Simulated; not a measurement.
Starting structure, SiF2 put at a bridge Au-Au site (Au, Fm-3m (No. 225), (1 0 0) face):

```yaml
crystal:
  lattice:
    - [5.80279, 0.00000, 0.00000]
    - [0.00000, 5.80279, 0.00000]
    - [0.00000, 0.00000, 26.14600]
  atoms:
    - { symbol: Au, position: [0.25000, 0.25000, 0.32510] }
    - { symbol: Au, position: [0.25000, 0.75000, 0.32510] }
    - { symbol: Au, position: [0.75000, 0.25000, 0.32510] }
    - { symbol: Au, position: [0.75000, 0.75000, 0.32510] }
    - { symbol: Au, position: [0.50000, 0.50000, 0.40356] }
    - { symbol: Au, position: [0.50000, 0.00000, 0.40356] }
    - { symbol: Au, position: [0.00000, 0.50000, 0.40356] }
    - { symbol: Au, position: [0.00000, 0.00000, 0.40356] }
    - { symbol: Au, position: [0.75000, 0.75000, 0.48243] }
    - { symbol: Au, position: [0.75000, 0.25000, 0.48243] }
    - { symbol: Au, position: [0.25000, 0.75000, 0.48243] }
    - { symbol: Au, position: [0.25000, 0.25000, 0.48243] }
    - { symbol: Au, position: [0.00000, 0.00000, 0.56093] }
    - { symbol: Au, position: [0.00000, 0.50000, 0.56093] }
    - { symbol: Au, position: [0.50000, 0.00000, 0.56093] }
    - { symbol: Au, position: [0.50000, 0.50000, 0.56093] }
    - { symbol: Si, position: [0.00000, 0.25000, 0.63742] }
    - { symbol: F, position: [0.95117, 0.03689, 0.67533] }
    - { symbol: F, position: [0.04883, 0.46311, 0.67533] }
```

Computed with DFT PBE+D3(BJ), scalar-relativistic, plane waves, PAW. Settings: cutoff 420 eV, Γ-centred mesh 5×5×1 on the computed 19-atom cell, Gaussian smearing of 0.10 eV; no spin polarisation. The cell repeats along c with a dipole correction in the vacuum.

Atoms 1, 2, 3, 4, 5, 6, 7, 8 (counted from 1) are held. The cell is fixed. Force threshold 0.03 eV/Å.

Question: Where does it end?

Answer: The energy falls by 0.911 eV in 12 steps, to:

```xyz
19
Lattice="5.8028 0.0000 0.0000 0.0000 5.8028 0.0000 0.0000 0.0000 26.1460" Properties=species:S:1:pos:R:3 pbc="T T T"
Au    1.4507    1.4507    8.5000
Au    1.4507    4.3521    8.5000
Au    4.3521    1.4507    8.5000
Au    4.3521    4.3521    8.5000
Au    2.9014    2.9014   10.5516
Au    2.9014    0.0000   10.5516
Au    0.0000    2.9014   10.5516
Au    0.0000    0.0000   10.5516
Au    4.3750    4.3520   12.6147
Au    4.3613    1.4505   12.6058
Au    1.4278    4.3522   12.6147
Au    1.4415    1.4509   12.6058
Au    0.0005   -0.0779   14.7992
Au   -0.0005    2.9793   14.7992
Au    2.9016   -0.0105   14.6288
Au    2.9012    2.9119   14.6288
Si    0.0000    1.4507   16.5911
F    -1.2633    1.4507   17.5710
F     1.2633    1.4507   17.5710
```

The end is the local minimum or symmetric point that this start leads to. The slab is only 6.2 Å thick, so the energy isn't converged with thickness.

Spin–orbit coupling is left out, which can shift energies with elements as heavy as these.

Cost: 1 run of about 50 core-minutes, on Arm Neoverse V2 (shared hosts).